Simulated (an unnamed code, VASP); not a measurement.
# Cross-check of Si54BC53 (B_C) between VASP and the unnamed code

Aim: how closely do two programs agree when they are given the same cell, functional and k mesh? The cell is taken from a series of runs on this material, whose earlier steps may have relaxed, scaled, displaced or heated it; both programs get it as it stands.

Program: the unnamed code. Level of theory: plane waves, with VASP 6.6.1 beside it; r2SCAN. Results are calculated unless marked as measured.

## 1. The structure

The cell holds 108 atoms: 54 Si, 53 C and 1 B. Cell: a = 9.236 Å, b = 9.236 Å, c = 15.108 Å, α = 90.0°, β = 90.0°, γ = 120.0°. It derives from SiC (SiC (P6_3mc)). Nearest the centre at fractional (0.556, 0.444, 0.542): B108 at 0.05 Å, Si53 at 1.97 Å, Si47 at 1.97 Å, Si29 at 1.98 Å, Si27 at 1.99 Å, C100 at 3.08 Å, C77 at 3.08 Å, C75 at 3.09 Å. The cell carries charge +1.

## 2. The unnamed code: single point, r2SCAN

The unnamed code runs on its PAW soft_1 files.

With cell and atoms fixed, the geometry can't cause a difference; cores, projectors, grids and the points listed under the comparison can.

The input, input.yaml:

```yaml
crystal:
  checkpoint: "../qp1_M2.relax.run"
  host: checkpoint
total_charge: 1
basis:
  ecutwfc: 500
  xc_grid: 2
hamiltonian:
  xc: r2scan
  pseudopotentials: { kind: paw, paw: { folder: soft_1 } }
kpoints:
  mp_grid: { grid: [2, 2, 2], shift: [0.5, 0.5, 0.5] }
magnetization:
  spin_polarized: true
  initial_magnetization: 2
  spin_locking: { lock_magnetization: hard }
scf:
  occupations: { method: fermi_dirac, width: 0.01 }
  max_iter: 80
output:
  forces: true
  eigenvalues: true
  charged_corrections:
    epsilon: [7.09, 7.09, 7.35]
    static_epsilon: [10.43, 10.43, 10.95]
    defect_position: [0.555556, 0.444444, 0.541528]
  eigenstates: { localisation: true }
  populations: true
  efg: {}
checkpoint:
  read: "../qp1_M2.relax.run"
  write: "../qp1_M2.point.run"
  compress: false
  write_wavefunctions: false
  write_every: 100000
```

Run with:

```
$ dft run input.yaml --threads 4 --pin off --max-ram 15073MiB --backend cpu --events-out ev --progress --plain --runs-dir out
```

Numbers of over 12 decimals in the logs are rounded to 6 here.

What it wrote:

```text
Warning: This run holds its total moment fixed (magnetization.spin_locking.lock_magnetization: hard) and mixes its density by anderson or broyden (scf.mixing.algorithm, typed or taken by auto). Slabs with a fixed moment have converged under broyden above another state at the same moment, at the default mixing steps and at smaller ones, and under scf.lower_state_search: standard, light or off a state that such a mixer [...]
crystal.checkpoint: the structure is that of <dir>, a `relax` run, at its step 6: its result, under r2scan at a charge of 1 e; 108 atoms read, 0 with a starting moment; crystal.structure_sha256 for this input is
Engine: dft, x86_64-unknown-linux-gnu
Pseudopotentials: kind: paw
Pseudopotential: Si, paw, valence charge 4, recommended cutoff 500 eV (meta_gga), soft_1/Si.paw
Pseudopotential: C, paw, valence charge 4, recommended cutoff 500 eV (meta_gga), soft_1/C.paw
Pseudopotential: B, paw, valence charge 3, recommended cutoff 500 eV (meta_gga), soft_1/B.paw
Functional definition: r2SCAN
  parameter k0 = 0.174
  parameter k1 = 0.065
  parameter a1 = 4.9479
  exchange = r2scan_x(k0 = k0, k1 = k1, a1 = a1)
  correlation = r2scan_c
Crystal: 108 atoms, lattice volume = 1116.095 Å³
Basis set: ecut = 500 eV, 28399 PW (Γ), exchange–correlation on 144×144×240 points (8 copies of the dense FFT grid, shifted against one another)
Bands: 324, of which v1, the nominal top of the filled ones, is band 215 counted from 1 (214 counted from 0)
Symmetry: 1 space group operations
Space group: P1 (ITA 1), of the structure as read, at distance tolerance 1.0e-4 Å
Magnetic group: BNS 1.1 (UNI 1), of the structure as read, at distance tolerance 1.0e-4 Å
k-points: 4 of 8 (time reversal used)
Non-local potential: Si, projectors of the file, l = 0: 2, l = 1: 2, l = 2: 1
Non-local potential: C, projectors of the file, l = 0: 2, l = 1: 2, l = 2: 1
Non-local potential: B, projectors of the file, l = 0: 2, l = 1: 2, l = 2: 1
PAW form: soft (Blöchl's): semilocal exchange-correlation on the pseudo side does not see the compensation charge
PAW frozen core: Si, regenerated for the run's functional (the file was generated under x = pbe(κ = 0.804, μ = 0.219515), c = pbe(β = 0.066725))
PAW frozen core: C, regenerated for the run's functional (the file was generated under x = pbe(κ = 0.804, μ = 0.219515), c = pbe(β = 0.066725))
PAW frozen core: B, regenerated for the run's functional (the file was generated under x = pbe(κ = 0.804, μ = 0.219515), c = pbe(β = 0.066725))
PAW one-centre angular grid: Si, 302 points (default); XC on 160 Gauss nodes
PAW one-centre angular grid: C, 302 points (default); XC on 219 of its mesh's 2255 points in the sphere
PAW one-centre angular grid: B, 302 points (default); XC on 223 of its mesh's 2233 points in the sphere
Initial density: read from a saved state, or passed on in memory by an earlier SCF of this step, an earlier step, the calling program or the single point that the run made first
Stability of the state it starts from, as read at its close in the collinear treatment: not read, because the mixer in use, unlike msr1, does not test its closes by its own steps (another_mixer); its run was given moments
Starting moments: Σ|m| = 2 μB on 108 of 108 sites; this step starts from the density that it was given
Initial wavefunctions: pseudopotential atomic-orbital guess — the wavefunctions supplied were not used: k-point sampling differs
Functional: x = r2scan, c = r2scan; τ floored in thin density (d = 2e-4 eV/Å³)
iter 1 solved again at ethr=3.35e-5 eV; its pass at ethr=3.10e-3 eV (dr2=1.44e-1 eV) is discarded
SCF iter   1: F=—  HF=-48043.591510 eV  |F-HF|=—  |Δ(HF+E_count)|=         —  Δρ=2.21e-3 (↑1.53e-3 ↓2.21e-3)  dr2=1.43e-1  dr2_τ=1.50e-3  dr2_m=1.04e-2  M=2.000 μB ∫|m|=2.206 μB  β_m=1.20  ethr=3.35e-5  ⟨swp⟩=7.9  Hψ=18989  notcnv=0  defer=1
preconditioner: auto → Resta (q_TF=auto, 2.327 Å⁻¹)  ε∞=4.3  [insulator: Δε(μ)=0.079 eV  Ē_g=12.692 eV  σ=0.010 eV  W_gap=0.96  n_scr=244 (ndim 8)  ℏωp=23.0 eV  f_vac=0.000  D(μ)=1.65/eV (n_scr^D=2)  ε∞_Penn≈4.3]
spin=Collinear: Resta preconditioning applied to the charge; magnetization (m = ρ↑ − ρ↓) channel mixes plain (no charge-response kernel on spin).
[...]
k-point 3 ↓: bands = [... 211 lower, 8.9641, 9.2558, 9.4516, 9.5217, 9.5933, 12.0778, 12.2136, 12.7205, ... 105 higher]
--- Löwdin populations: 108 sites ---
  site symbol       q [e]    m [muB]
     0     Si      2.9246    -0.0009
     1     Si      2.9259    -0.0022
     2     Si      2.9334    -0.0056
     3     Si      2.9391    -0.0007
     4     Si      2.9317    -0.0023
     5     Si      2.9389    -0.0006
     6      C      4.9796     0.0037
     7      C      4.9761     0.0197
     8      C      4.9658     0.0047
     9      C      4.9652     0.0105
    10      C      4.9532     0.0697
    11      C      4.9682     0.0038
    12     Si      2.9241    -0.0024
    13     Si      2.9252    -0.0017
    14     Si      2.9355    -0.0065
    15     Si      2.9401     0.0009
    16     Si      2.9412     0.0060
    17     Si      2.9389    -0.0008
    18      C      4.9791     0.0046
    19      C      4.9750     0.0203
    20      C      4.9605     0.0167
    21      C      4.9645     0.0110
    22      C      4.9385     0.0848
    23      C      4.9673     0.0094
[...]
100     Si      3.0192     0.0138
   101     Si      2.9394     0.0004
   102      C      4.9780     0.0116
   103      C      4.9498     0.0754
   104      C      4.9659     0.0048
   105      C      4.9646     0.0122
   106      C      4.9540     0.0682
   107      C      4.9681     0.0041
  spilling = 0.010066 (of n_electrons = 430.000000)
```

Run time: 11 min. Hardware: 4 threads of Intel Xeon Platinum 8259CL at 2.50GHz (Skylake/Cascade Lake), shared host; peak memory 9.2 GiB.

## 3. VASP: single point, r2SCAN

The same cell, functional, mesh and smearing now go to VASP, with its own data sets.

Lines of VASP's logs that name or quote its potential files are left out.

The input, INCAR:

```
SYSTEM = Si54BC53
PREC = Accurate
ENCUT = 580
EDIFF = 1E-06
NELM = 200
ISMEAR = -1
SIGMA = 0.01
LREAL = Auto
ALGO = Normal
METAGGA = R2SCAN
LASPH = .TRUE.
NELECT = 430
NBANDS = 290
ISPIN = 2
MAGMOM = 0 0 -0 0 0 0 -0 0 -0 0 0.01 0 -0 -0 -0 0 -0 0 0 0 -0 0 -0 0 0 0 0.02 0 0.01 0 -0 0 -0 0 -0 0 0 0 -0 0 0.01 0 0 0 -0 0 0.03 0 -0 0 -0 0 0.02 0 0 0.01 0 0.01 0.04 0 0 0.01 0.01 0.01 0.05 0.01 0.01 0.01 0.01 0 0.01 0 0.01 0.01 0.04 0.01 0.05 0 0.01 0.04 0.05 0.01 0 0.01 0.01 0.01 0.01 0.06 0.01 0 0.01 0 0 0.01 0 0.01 0.05 0.04 0.01 0.05 0 0.01 0.05 0 0.01 0.04 0 0.29
LORBIT = 11
LWAVE = .FALSE.
LCHARG = .FALSE.
ISIF = 2
ISYM = 0
NUPDOWN = 2
GGA_COMPAT = .FALSE.
LMIXTAU = .TRUE.
```

The input, POSCAR:

```
Si54BC53
1.0
    9.2359949282      0.0000000000      0.0000000000
   -4.6179974641      7.9986062370      0.0000000000
    0.0000000000      0.0000000000     15.1078644027
Si C B
54 53 1
Direct
    0.1107724842      0.2212467468      0.8328872310
    0.2200751613      0.1098979771      0.3316461490
    0.2207023118      0.1100931175      0.6662666432
[... 1 atom line left out ...]
    0.9990518744      0.9999067589      0.4989917834
[... 2 atom lines left out ...]
    0.2206170569      0.4447237019      0.3320171726
    0.2209133550      0.4434080198      0.6664323217
[... 1 atom line left out ...]
    0.9986954742      0.3324843456      0.4987632942
[... 5 atom lines left out ...]
    0.0002004189      0.6677561385      0.4989652311
[... 1 atom line left out ...]
    0.4443437908      0.2213018697      0.8342206021
    0.5531093939      0.1097931135      0.3317154238
    0.5555533225      0.1107494643      0.6666072763
[... 1 atom line left out ...]
    0.3312038873      0.9987781370      0.4988890378
[... 1 atom line left out ...]
    0.4443182863      0.5552664888      0.8344728244
    0.5536478550      0.4448888744      0.3328658248
    0.5557670967      0.4454602868      0.6729373885
[... 1 atom line left out ...]
    0.3226049750      0.3246176208      0.4981502470
[... 2 atom lines left out ...]
    0.5538935887      0.7782221318      0.3322470398
    0.5559393270      0.7787399857      0.6665888885
[... 1 atom line left out ...]
    0.3327697588      0.6660489210      0.4990162114
[... 5 atom lines left out ...]
    0.6665510935      0.0003866109      0.4987574111
[... 1 atom line left out ...]
    0.7787898675      0.5555174007      0.8343017300
    0.8892659818      0.4458353162      0.3318195622
    0.8887693510      0.4439213007      0.6666953510
[... 1 atom line left out ...]
    0.6707431115      0.3282165547      0.4967706089
[... 2 atom lines left out ...]
    0.8889118030      0.7786260363      0.3317995652
    0.8895363731      0.7788224975      0.6664823704
[... 1 atom line left out ...]
    0.6742818971      0.6766998102      0.4988802394
[... 3 atom lines left out ...]
    0.1107669989      0.2215568337      0.7078698899
[... 1 atom line left out ...]
    0.2178961959      0.1068269757      0.5414122719
[... 5 atom lines left out ...]
    0.2197083132      0.4441991083      0.5415334315
[... 2 atom lines left out ...]
    0.9990004079      0.6673480446      0.3739103938
[... 5 atom lines left out ...]
    0.3316415841      0.0000235522      0.3738690118
    0.4432419938      0.2203973899      0.7082775841
[... 1 atom line left out ...]
    0.5535815978      0.1097089984      0.5414592026
[... 2 atom lines left out ...]
    0.3297919096      0.3318254373      0.3728202118
    0.4431373606      0.5564266596      0.7087120757
[... 3 atom lines left out ...]
    0.3320857050      0.6666673536      0.3739775531
[... 2 atom lines left out ...]
    0.5547380370      0.7792948752      0.5416384725
[... 3 atom lines left out ...]
    0.7775453949      0.2218329397      0.7078385357
[... 4 atom lines left out ...]
    0.6658758874      0.3329882036      0.3728190333
    0.7794808746      0.5565074189      0.7087134974
[... 1 atom line left out ...]
    0.8891322242      0.4454562766      0.5414774847
[... 2 atom lines left out ...]
    0.6666655035      0.6684865868      0.3732059868
    0.7778710039      0.8886813362      0.7078984777
[... 1 atom line left out ...]
    0.8921053842      0.7810582829      0.5415473238
[... 1 atom line left out ...]
    0.5518409858      0.4458759221      0.5402978249
```

The input, KPOINTS:

```
Points of the shifted mesh
8
Reciprocal
 0.2500000000  0.2500000000  0.2500000000 1
 0.2500000000  0.2500000000  0.7500000000 1
 0.2500000000  0.7500000000  0.2500000000 1
 0.2500000000  0.7500000000  0.7500000000 1
 0.7500000000  0.2500000000  0.2500000000 1
 0.7500000000  0.2500000000  0.7500000000 1
 0.7500000000  0.7500000000  0.2500000000 1
 0.7500000000  0.7500000000  0.7500000000 1
```

The projector-augmented-wave data sets are Si, C and B (PBE family, release 64).

Run with:

```
$ export OMP_NUM_THREADS=3
$ mpirun -np 1 vasp_std
```

What it wrote:

```text
[banner, memory and clock lines left out]
running    1 mpi-ranks, on    1 nodes
[...]
Offloading initialized ...    1 GPUs detected
[...]
|                                                                             |
|               ----> ADVICE to this user running VASP <----                  |
|                                                                             |
|     You enforced a specific xc type in the INCAR file but a different       |
|     [... a line on the potential file left out ...]
|     I HOPE YOU KNOW WHAT YOU ARE DOING!                                     |
|                                                                             |

 LDA part: xc-table for (None), standard interpolation
 POSCAR, INCAR and KPOINTS ok, starting setup
[...]
entering main loop
       N       E                     dE             d eps       ncg     rms          rms(c)
DAV:   1     0.120325049550E+04    0.12033E+04   -0.21630E+05  9280   0.151E+03
DAV:   2    -0.103908593736E+04   -0.22423E+04   -0.21174E+04 11304   0.256E+02
DAV:   3    -0.120138075518E+04   -0.16229E+03   -0.16028E+03 11312   0.639E+01
DAV:   4    -0.120510281018E+04   -0.37221E+01   -0.37047E+01 11160   0.105E+01
DAV:   5    -0.120520832509E+04   -0.10551E+00   -0.10532E+00 11200   0.167E+00BRMIX: very serious problems
 the old and the new charge density differ
 old charge density:   431.00000 new  430.00000
    0.672E+01
DAV:   6    -0.104441929191E+04    0.16079E+03   -0.24497E+02 10648   0.215E+01    0.376E+01
DAV:   7    -0.104608294216E+04   -0.16637E+01   -0.34153E+01 11448   0.838E+00    0.166E+01
DAV:   8    -0.104661470129E+04   -0.53176E+00   -0.18098E+00 10760   0.245E+00    0.396E+00
DAV:   9    -0.104663651423E+04   -0.21813E-01   -0.26227E-01 10816   0.101E+00    0.143E+00
[...]
DAV:  22    -0.104665364293E+04   -0.57936E-06   -0.14892E-05 10464   0.394E-03    0.268E-03
DAV:  23    -0.104665364301E+04   -0.80852E-07   -0.30609E-05 10944   0.621E-03    0.157E-03
DAV:  24    -0.104665364350E+04   -0.48865E-06   -0.23918E-06  6992   0.256E-03
   1 F= -.10466536E+04 E0= -.10466526E+04  d E =-.218503E-02  mag=     2.0010
```

From OUTCAR (step 3):

```text
  FREE ENERGIE OF THE ION-ELECTRON SYSTEM (eV)
  ---------------------------------------------------
  free  energy   TOTEN  =     -1046.6536434957 eV

  energy  without entropy=    -1046.6514584614  energy(sigma->0) =    -1046.65255098

 magnetization (x)
# of ion       s       p       d       tot
------------------------------------------
    1       -0.000  -0.000   0.000  -0.000
    2       -0.001   0.001   0.000   0.000
    3       -0.001  -0.002   0.000  -0.002
    4       -0.000   0.000   0.000  -0.000
    5       -0.001   0.005   0.000   0.004
    6       -0.000  -0.000   0.000  -0.000
    7       -0.000  -0.001   0.000  -0.001
    8       -0.001   0.001   0.000   0.001
    9       -0.001  -0.002   0.000  -0.003
   10       -0.000   0.002   0.000   0.002
   11       -0.000   0.009   0.000   0.009
   12       -0.000  -0.000   0.000  -0.000
   13       -0.000  -0.000   0.000  -0.001
[...]
--------------------------------------------------
tot          0.046   1.174   0.000   1.219
```

The run ends at a pressure of -1.02 GPa, with forces up to 0.61 eV/Å.

## 4. Side by side

Known differences besides the potentials themselves: VASP starts from the moments at which the unnamed code ended; VASP keeps PBE cores, the unnamed code makes them for the functional; the cutoff is 500 eV in the unnamed code and 580 eV in VASP (PREC = Accurate, projectors in real space); site moments are counted in spheres of each program's own size. Total energies have different zeros and are not compared.

The two programs side by side:

```
                             quantity  unnamed  VASP  difference
total moment, fixed by the input (μB)    2.00  2.00        0.00
                  moment on B108 (μB)    0.29  0.33       -0.04
                   moment on C88 (μB)    0.06  0.05        0.00
                   moment on C65 (μB)    0.05  0.05        0.00
                   moment on C77 (μB)    0.05  0.05        0.00
                   moment on C97 (μB)    0.05  0.05        0.00
                  moment on C100 (μB)    0.05  0.05        0.00
                   moment on C81 (μB)    0.05  0.05        0.00
```

Forces on 7 of the 108 atoms, those with the largest forces and the largest differences (eV/Å; atoms numbered as in POSCAR):

```
atom         unnamed x, y, z            VASP x, y, z
 Si3     0.099, 0.055, 0.187     0.105, 0.058, 0.189
 Si5   -0.239, 0.150, -0.163   -0.233, 0.148, -0.165
Si27   0.122, -0.113, -0.512   0.166, -0.127, -0.529
Si29   -0.197, 0.472, -0.315   -0.177, 0.468, -0.343
Si47    -0.198, 0.112, 0.158    -0.148, 0.087, 0.152
Si53  -0.470, -0.062, -0.357  -0.452, -0.063, -0.382
B108    0.300, -0.172, 0.481    0.240, -0.147, 0.514
```

The forces differ by 7.7 meV/Å r.m.s., which is 9.1 % of the r.m.s. force of 0.084 eV/Å (both taken over all components). The cell carries a charge of +1 e against a uniform background, so its pressure also hangs on how the neutralising background is counted, and in a defect's cell a gap may be the spacing between its levels.

## 5. Outcome

```json
{
 "r.m.s. force difference (single point, r2SCAN)": "7.7 meV/Å"
}
```

**Reading.** The r.m.s. force difference is 7.7 meV/Å (single point, r2SCAN), within the 12 meV/Å picked in this series as the mark of a large difference. Such differences can come from data sets, numerical settings and the points named under the comparisons, not from the functional's error against experiment.

[Lines on the potential files, build, host, timing and source positions are cut from VASP's logs without a mark.]

[Logs are printed without paths, hosts, clocks, repeated set-up lines and the standing remarks that a program may print on its own settings, such as how far it seeks lower states.]

[Hosts, paths, dates, database ids (printed as entryN), source tags and the programs' standing remarks are cut or masked in the printed files.]

[VASP runs that did not converge can be left out without a line of their own.]
